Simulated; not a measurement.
## Response of MnV to small distortions

```
Mn V
1.0
     2.90000    0.00000    0.00000
     0.00000    2.90000    0.00000
     0.00000    0.00000    2.90000
Mn V
1 1
Direct
  0.00000 0.00000 0.00000
  0.50000 0.50000 0.50000
```

Atoms are numbered in the order listed.

The geometry is COD entry 1522977, unchecked; take it as a test cell.

These are results of DFT, PBE, all-electron LAPW, scalar-relativistic, not measurements.

The runs use a Γ-centred 11×11×11 k mesh, Fermi–Dirac smearing of 0.05 eV, basis error target 1 meV/atom, spin-polarised from start moments Mn1 4, V2 1.5 μB (the moments died away, and the run ended non-magnetic).

The unchanged cell is at -6.84 GPa.

In a metal, stresses and small energies carry noise from the k mesh.

x, y and z are the Cartesian axes of the cell as listed; fractional coordinates follow a strain, and an engineering shear is twice the off-diagonal strain component.

**Question.** One change gave: energy change +17 meV/atom; stress change (xx, yy, zz, yz, xz, xy) 5.33, 5.33, -9.70, 0.00, 0.00, 0.00 GPa, compression positive. Which change was it?
A. z strained by +3 % at fixed volume
B. xy engineering shear strain of -3 %
C. atom 1 (Mn) moved by (0.0000, 0.0000, 0.0500) Å

**Answer.** A. For xy engineering shear strain of -3 %: energy change +3 meV/atom; stress change (xx, yy, zz, yz, xz, xy) 0.13, 0.13, 0.16, 0.00, 0.00, 2.64 GPa, compression positive. For atom 1 (Mn) moved by (0.0000, 0.0000, 0.0500) Å: energy change +3 meV/atom; stress change (xx, yy, zz, yz, xz, xy) 0.16, 0.16, 0.19, 0.00, 0.00, 0.00 GPa, compression positive; change of the force on Mn1 (0.000, 0.000, -0.265) eV/Å.

**Question.** What force constant does this one finite step give for Mn1 along its displacement (all its periodic images move with it)?

**Answer.** k = −ΔF·u/|u|² = 5.29 eV/Å², so the force pulls the atom back.

Time and hardware: 4 timed runs behind this (inputs of 2 atoms) took 45 s to 2.3 min of wall time each, on one thread (processor not recorded). The program was a development build.
